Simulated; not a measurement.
**K3ScV2O8 — electric field gradients**

The cell is a refined structure from the COD.

```xyz
14
Lattice="5.7638 0.0000 0.0000 -2.8819 4.9916 0.0000 0.0000 0.0000 7.4746" Properties=species:S:1:pos:R:3 pbc="T T T"
K     2.8819    1.6639    2.3192
K     0.0000    3.3277    5.1554
K     0.0000    0.0000    0.0000
Sc    0.0000    0.0000    3.7373
V     2.8819    1.6639    5.5761
V     0.0000    3.3277    1.8985
O     2.8819    1.6639    7.2130
O     0.0000    3.3277    0.2616
O     1.4706    0.8491    4.9818
O     4.2932    0.8491    4.9818
O     2.8819    3.2935    4.9818
O     0.0000    1.6981    2.4928
O    -1.4113    4.1425    2.4928
O     1.4113    4.1425    2.4928
```

Atom numbers follow the list; atoms alike are taken as one site, whose name carries the number of the first.

Level of theory: DFT, PBE, plane waves and PAW, scalar-relativistic, 420 eV cutoff, Γ-centred 5×5×4 k-points, Fermi–Dirac smearing 0.02 eV.

Conventions: |V_zz| ≥ |V_yy| ≥ |V_xx|, η = (V_xx − V_yy)/V_zz, C_Q = eQV_zz/h. Directions are in the Cartesian axes of the cell vectors above, for the atom listed; none is given where the gradient is under 0.02 or η is above 0.95.

| site | first atom | first shell | V_zz (10²¹ V/m²) | η | direction of V_zz (x, y, z) |
| --- | --- | --- | --- | --- | --- |
| K1 | 1 | 10 O at 2.58–3.12 Å | 0.017 | 0.00 | – |
| K3 | 3 | 12 O at 3.02–3.34 Å | -1.56 | 0.00 | 0.00 0.00 1.00 |
| Sc | 4 | 6 O at 2.11 Å | -0.61 | 0.00 | 0.00 0.00 1.00 |
| V | 5 | 4 O at 1.64–1.73 Å | -2.53 | 0.00 | 0.00 0.00 1.00 |
| O7 | 7 | 1 V at 1.64 Å; also 4 K at 2.58–3.34 Å | 0.046 | 0.00 | 0.00 0.00 1.00 |
| O9 | 9 | 1 V at 1.73 Å, 1 Sc at 2.11 Å, angle 164°; also 4 K at 2.89–3.12 Å | -2.12 | 0.98 | – |

An axis of threefold or higher order runs through K1, K3, Sc, V and O7, so V_zz lies along it and η is zero.

The largest force is 0.9 eV/Å, so the atoms aren't at the calculated equilibrium and relaxing them would move these values. Where η is near 1 the sign of V_zz means little.

Cost: the run behind this (14 atoms in its input) needed 26 s on one thread of Intel Xeon Platinum 8259CL (Skylake/Cascade Lake). The command was `dft run input.yaml --threads 1 --pin off --max-ram 2560MiB --backend cpu --events-out ev --progress --plain --runs-dir out`. The host was shared, so the time is rough. The program was a development build.
